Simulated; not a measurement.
# MoIr: what symmetry allows forces and stress to be

```
CELL_PARAMETERS angstrom
4.10918 0.23062 0.00000
0.14330 2.75960 0.00000
0.00000 0.00000 4.96172
ATOMIC_POSITIONS crystal
Mo 0.25000 0.00000 0.17582
Mo 0.75000 0.00000 0.82418
Ir 0.25000 0.50000 0.66664
Ir 0.75000 0.50000 0.33336
```

Theory: DFT PBE, scalar-relativistic, plane waves, PAW.

Cutoff 420 eV; k points 10×16×10 on the computed 4-atom cell (Γ-centred); Gaussian smearing, width 0.10 eV; no spin polarisation.

This distorted cell has space group P2/c, with 4 operations.

Problem. Without a calculation: in which directions can each atom feel a force?

Solution. A force must be left unchanged by every operation that keeps its atom in place, so it lies in the space that those operations leave fixed. Atoms that the group maps onto each other feel forces of one size.
```csv
atom,site symmetry,operations at the site,equivalent to atom,allowed force (Cartesian)
Mo1,2,2,1,"along (0.00, 0.00, 1.00)"
Mo2,2,2,1,"along (0.00, 0.00, 1.00)"
Ir3,2,2,3,"along (0.00, 0.00, 1.00)"
Ir4,2,2,3,"along (0.00, 0.00, 1.00)"
```

That leaves 2 independent force components of 12. A relaxation in this cell that keeps the symmetry moves the atoms in these directions alone.

Problem. And the stress tensor?

Solution. It must be invariant under the point group, which leaves 4 independent components: yz, xz vanish.

Problem. Do the computed values obey this?

Solution. Yes. Forces (eV/Å):
```
Mo1  0.000  0.000 -1.340
Mo2  0.000  0.000  1.340
Ir3  0.000  0.000  0.397
Ir4  0.000  0.000 -0.397
```

Stress (GPa, compression positive, xx yy zz yz xz xy): 61.65 20.55 12.85 0.00 0.00 -24.01. The program imposes the same operations on density, forces and stress, so this confirms the analysis and is no independent test of the calculation.

Spin–orbit coupling is left out, which can shift energies with elements as heavy as these.

The PBE single point behind this (4 atoms in its input) took 23 s on one thread (processor not recorded). Command: `dft run input.yaml --threads 1 --pin off --max-ram 1331MiB --backend cpu --events-out ev --progress --plain --runs-dir out`. The program was a development build.
